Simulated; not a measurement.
# LuPt3: stress in a strained cell

LuPt3 is deformed so: zz strain of -2 %. What stress and forces result, by LAPW, PAW and all-electron datasets made for the crystal?

Method: DFT LDA, scalar-relativistic.

**1. The structure to begin with**

The structure is cubic, space group Pm-3m (No. 221). Conventional cell: a = 4.027 Å, b = 4.027 Å, c = 4.027 Å, α = 90.00°, β = 90.00°, γ = 90.00°. Lu (site symmetry m-3m) has 12 Pt at 2.85 Å in its first shell of neighbours. Pt (site symmetry 4/mmm) has 4 Lu at 2.85 Å and 8 Pt at 2.85 Å in its first shell of neighbours.

Coordinates:

```
Lu Pt
1.0
     4.02700    0.00000    0.00000
     0.00000    4.02700    0.00000
     0.00000    0.00000    4.02700
Lu Pt
1 3
Direct
  0.00000 0.00000 0.00000
  0.00000 0.50000 0.50000
  0.50000 0.00000 0.50000
  0.50000 0.50000 0.00000
```

Atoms are numbered in the order of the input: Lu1, Pt2, Pt3, Pt4.

**2. After the deformation**

Space group Pm-3m before, P4/mmm after.

**3. All-electron LAPW**

input.yaml reads:

```yaml
crystal:
  lattice:
    - [4.027, 0.0, 0.0]
    - [0.0, 4.027, 0.0]
    - [0.0, 0.0, 3.94646]
  atoms:
    - { symbol: Lu, position: [0.0, 0.0, 0.0] }
    - { symbol: Pt, position: [0.0, 0.5, 0.5] }
    - { symbol: Pt, position: [0.5, 0.0, 0.5] }
    - { symbol: Pt, position: [0.5, 0.5, 0.0] }
kpoints:
  mp_grid: { grid: [8, 8, 8] }
  band_path:
    path:
      - [0.0, 0.0, 0.0]
      - [0.0, 0.5, 0.0]
      - [0.5, 0.5, 0.0]
      - [0.0, 0.0, 0.0]
      - [0.0, 0.0, 0.5]
      - [0.0, 0.5, 0.5]
      - [0.5, 0.5, 0.5]
      - [0.0, 0.0, 0.5]
      - [0.0, 0.5, 0.0]
    npoints: 5
scf:
  occupations: { method: fermi_dirac, width: 0.03 }
hamiltonian:
  xc: lda
  pseudopotentials: { kind: all_electron, lapw: { basis_error: 0.001 } }
output:
  forces: true
  stress: true
  eigenvalues: true
```

Command:

```console
dft run input.yaml --threads 1 --pin off --max-ram 4096MiB --backend cpu --events-out ev --progress --plain --runs-dir out
```

**4. PAW on the default files**

input.yaml reads:

```yaml
crystal:
  lattice:
    - [4.027, 0.0, 0.0]
    - [0.0, 4.027, 0.0]
    - [0.0, 0.0, 3.94646]
  atoms:
    - { symbol: Lu, position: [0.0, 0.0, 0.0] }
    - { symbol: Pt, position: [0.0, 0.5, 0.5] }
    - { symbol: Pt, position: [0.5, 0.0, 0.5] }
    - { symbol: Pt, position: [0.5, 0.5, 0.0] }
kpoints:
  mp_grid: { grid: [8, 8, 8] }
scf:
  occupations: { method: fermi_dirac, width: 0.03 }
hamiltonian:
  xc: lda
  pseudopotentials: { kind: paw }
output:
  forces: true
  stress: true
  eigenvalues: true
  efg: { contact_densities: true }
```

**5. All-electron PAW on datasets made for the crystal**

input.yaml: that of step 4 with these lines changed.

```diff
@@ -16,3 +16,3 @@
   xc: lda
-  pseudopotentials: { kind: paw }
+  pseudopotentials: { kind: all_electron, datasets: crystal }
 output:
```

(Steps that only read results are left out.)

What does the calculation give? Wanted: pressure; largest shear or deviatoric stress.

**Answer**, as computed:

```
                                 quantity                                              value
                                 pressure  LAPW -1.15, PAW -1.16, crystal datasets -1.15 GPa
largest shear or deviatoric stress (LAPW)                                           1.54 GPa
```

What this shows: The largest part of the stress beyond the pressure is 1.54 GPa in size, in the zz component; the atoms are carried along and not relaxed. No run of the undeformed cell stands beside it, so pressure and stress hold what the given cell had before the change, as far as its symmetry allows. PAW: stress within 0.02 GPa of LAPW. Crystal datasets: stress within 0.01 GPa of LAPW. Spin-orbit coupling is left out, though the cell holds Pt; in elements this heavy it can shift bands and gaps by tenths of an eV.

Cost: 3 timed runs behind this (inputs of 4 atoms) took 18 s to 4.5 min of wall time each, on one thread of Arm Neoverse V2. The hosts were shared, and the program was a development build.
